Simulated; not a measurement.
Computed properties of LaN

```yaml
crystal:
  lattice:
    - [4.45848, 0.00000, 0.00000]
    - [0.00000, 4.45848, 0.00000]
    - [0.00000, 0.00000, 3.75611]
  atoms:
    - { symbol: La, position: [0.50000, 0.00000, 0.26149] }
    - { symbol: La, position: [0.00000, 0.50000, 0.73851] }
    - { symbol: N, position: [0.50000, 0.50000, 0.00000] }
    - { symbol: N, position: [0.00000, 0.00000, 0.00000] }
```

Atom numbers follow the list: La1, La2, N3, N4.

The cell is the one relaxed in the Materials Project (mp-1018049), not relaxed further here; entries there can be hypothetical.

No spin–orbit coupling, which matters for the heavy atoms here.

Levels of theory: DFT, PBE, all-electron LAPW, scalar-relativistic; DFT, PBE, PAW with the program's default frozen-core files, scalar-relativistic; DFT, PBE, all-electron PAW with datasets made for the crystal, scalar-relativistic.

For LAPW: a Γ-centred 7×7×8 k mesh, Fermi–Dirac smearing of 0.01 eV, basis error target 1 meV/atom, no spin polarisation. PAW takes a cutoff of 420 eV at this cell. The crystal-made all-electron datasets (AE datasets) take a cutoff of 300 eV at this cell. The runs share mesh, smearing and spin set-up. Values come from LAPW unless marked.

Spin–orbit coupling is left out, which moves gradients at and beside heavy atoms by some per cent and at worst by a factor of two.

```
Band gap                                                                                                               : 1.67 eV, indirect from the line M (0.5, 0.5, 0)–Γ to Γ
Stress xx, yy, zz (compression positive)                                                                               : -0.09, -0.09, 0.13 GPa
Largest force                                                                                                          : 0.020 eV/Å on La1
Smallest direct gap on the path                                                                                        : 1.96 eV
Löwdin charges (with 0.06 e of the cell spilling out of the atomic basis, so their sizes and signs hang on that basis) : La1 0.61, N3 -0.58 e
Bader charges (from the PAW run)                                                                                       : La1 +1.65, N3 -1.65 e
Field gradients Vzz (crystal-made datasets)                                                                            : La1 17.80 (η = 0.00), N3 1.80 (η = 0.00) in 10²¹ V/m²
Volume per atom                                                                                                        : 18.67 Å³
Pressure at this cell                                                                                                  : -0.02 GPa
```

Cost: 3 timed runs behind this (inputs of 4 atoms) took 31 to 77 s of wall time each, on one thread of Arm Neoverse V1. Launch command: `dft run input.yaml --threads 1 --pin off --max-ram 4096MiB --backend cpu --events-out ev --progress --plain --runs-dir out`. The hosts were shared, and the program was a development build.
